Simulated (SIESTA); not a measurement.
## SnSb (Stistaite) under changes of volume

One of the cells (29.278 Å³/atom); the others are scaled copies at fixed shape and fractional positions:

```
Sb Sn
1.0
     2.16768    1.25151    3.59742
    -2.16768    1.25151    3.59742
     0.00000   -2.50302    3.59742
Sb Sn
1 1
Direct
  0.50000 0.50000 0.50000
  0.00000 0.00000 0.00000
```

| Item | Value |
| --- | --- |
| Program | SIESTA 5.4.2 |
| Functional | PBE |
| Potentials or basis | PseudoDojo 0.4 standard (PBE files) |
| Basis | DZP (energy shift 0.003 Ry; two zetas on semicore shells) |
| Grid cutoff | 500 Ry |
| Energy shift | 0.003 Ry |
| k mesh | 8 × 8 × 8 |
| Occupations | fermi-dirac, width 0.05 eV |
| Spin | no spin polarisation |

| volume (Å³/atom) | energy over the lowest point (meV/atom) | pressure (GPa) |
| --- | --- | --- |
| 26.982 | 60.99 | 7.0 |
| 27.556 | ? | ? |
| 28.130 | 21.95 | 4.0 |
| 29.278 | 3.62 | 1.6 |
| 29.852 | 0.03 | 0.5 |
| 30.426 | 0.00 | -0.4 |

What does the run at 27.556 Å³/atom give?

Energy over the lowest point 38.75 meV/atom; pressure 5.4 GPa.

Worked out: A Birch-Murnaghan fit of order 3 (a polynomial in V^(-2/3)) to the other rows has its minimum at 30.18 Å³/atom with B0 = V·E''(V) = 42 GPa (rough, since the energies scatter) at fixed shape and positions, which overstates the stiffness. It gives 38.50 meV/atom at 27.556 Å³/atom, against the run's 38.75, and -dE/dV = 5.4 GPa, against 5.4.

Energies are extrapolated to zero smearing.

Caveats: the basis of atomic orbitals isn't converged, which shifts pressures, moduli and gaps.

Cost: 6 timed runs behind this (PBE single point; inputs of 2 atoms) took 33 to 36 s of wall time each (median 34 s), on one thread of Arm Neoverse V2. Launch command of the longest: `siesta < SnSb.fdf > SnSb.out 2>&1`. The hosts were shared with other jobs.
